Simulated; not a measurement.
Runs of the program on HfN. The structure is hexagonal, space group P6_3/mmc (No. 194). Conventional cell: a = 3.134 Å, b = 3.134 Å, c = 5.417 Å, α = 90.00°, β = 90.00°, γ = 120.00°. Hf (site symmetry -6m2) has 6 N at 2.26 Å as nearest neighbours. Around N (site symmetry -3m) lie 6 Hf at 2.26 Å. The cell comes from a database or a generator and needn't be the stable form of this composition.

```tsv
task	level	potentials or basis	k mesh	cutoff (eV)	smearing	basis error allowed	mesh quality	gap on the mesh (eV)	pressure (GPa)	V0 of scaled cells (Å³/atom)	B0 (GPa)
equation of state	r2SCAN	all-electron LAPW, scalar-relativistic	10 × 10 × 5	-	fermi-dirac 0.05 eV	0.002 eV/atom	not flagged	-	-	11.61	(b)
equation of state	LDA	all-electron LAPW, scalar-relativistic	10 × 10 × 5	-	fermi-dirac 0.05 eV	0.002 eV/atom	not flagged	-	-	11.16	(a)
single point	PBEsol	all-electron LAPW, scalar-relativistic	6 × 6 × 3	315	fermi-dirac 0.03 eV	0.002 eV/atom	coarse	none	-2.6	-	-
phonons	PBEsol	all-electron LAPW, scalar-relativistic	10 × 10 × 5	338	fermi-dirac 0.05 eV	0.002 eV/atom	not flagged	none	-	-	-
density of states	PBEsol	all-electron PAW datasets made for the crystal	10 × 10 × 5	420	fermi-dirac 0.05 eV	-	not flagged	none	-2.4	-	-
```

Alike in all rows: no spin polarisation; cell as given.

Q: Fill in the values left out.

A: (a) 296; (b) 276.

Caveats: some runs use coarse meshes; the cell was scaled at fixed shape and fractional positions, which overstates the stiffness of a crystal with free parameters, most of all of layers and chains (some runs); the k mesh is thin for a metal, which can move the energy by tens of meV per atom (some runs); a metal's response needs a denser mesh (some runs); the program warned that the printed levels may be off, so bands, gaps and densities of states are rough (some runs).

A k mesh can miss the band edges, and the runs leave out spin-orbit coupling on Hf.

A gap of «none» marks a metal or a gap under the smearing width.

Not every run made on this cell is shown here.

The PBEsol phonon run behind this took 6.2 min of wall time on 2 threads of Arm Neoverse V1, with a peak memory of 1.1 GiB. Command: `dft run input.yaml --threads 2 --pin off --max-ram 8192MiB --backend cpu --events-out ev --progress --plain --runs-dir out`. The host was shared with other jobs. The program was a development build.
